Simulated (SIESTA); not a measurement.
Crystal: MoPt.

```
Pt Mo
1.0
     2.82147    0.00000    0.00000
    -1.41074    2.44347    0.00000
     0.00000    0.00000    4.52709
Pt Mo
1 1
Direct
  0.33333 0.66667 0.50000
  0.66667 0.33333 0.00000
```

The cell comes from a database or a generator and needn't be the stable form of this composition.

- Program: SIESTA 5.4.2
- Task: single point
- Functional: PBE
- Potentials or basis: PseudoDojo 0.4 standard (PBE files)
- Basis: DZP (energy shift 0.003 Ry; two zetas on semicore shells)
- Grid cutoff: 800 Ry
- Energy shift: 0.003 Ry
- k mesh: 11 × 11 × 6
- Occupations: fermi-dirac, width 0.05 eV
- Spin: no spin polarisation

On this cell: pressure 0.5 GPa; largest force under 0.003 eV/Å; band gap on the k mesh none (metal or under the smearing width).

The same run follows on a disturbed copy (atoms moved at random, drawn with an rms of 0.05 Å):

```xyz
2
Lattice="2.8215 0.0000 0.0000 -1.4107 2.4435 0.0000 0.0000 0.0000 4.5271" Properties=species:S:1:pos:R:3 pbc="T T T"
Pt    0.0150    1.6379    2.2794
Mo    1.4444    0.8088    0.0595
```

**Question.** What does the disturbed cell give?

**Answer.** The energy (extrapolated to zero smearing) moves by +6.5 meV/atom; pressure 0.7 GPa; largest force 0.553 eV/Å; band gap on the k mesh none (metal or under the smearing width).

Forces on the atoms (eV/Å):
```
Pt   0.098 -0.077  0.539
Mo  -0.098  0.076 -0.539
```

Stress tensor (GPa, compression positive):
```
-0.48  0.31  0.11
 0.31  0.03 -0.11
 0.11 -0.11  2.56
```

Caveats: short orbitals over semicore shells can move pressures by several GPa; the basis of atomic orbitals isn't converged, which shifts pressures, moduli and gaps.

Of two timed runs behind this (PBE single point; inputs of 2 atoms), the shorter took 73 s of wall time and the longer 1.7 min, on one thread of Arm Neoverse V1 or Intel Xeon 6975P-C (Granite Rapids). Launch command: `siesta < MoPt.fdf > MoPt.out 2>&1`. The hosts were shared with other jobs.
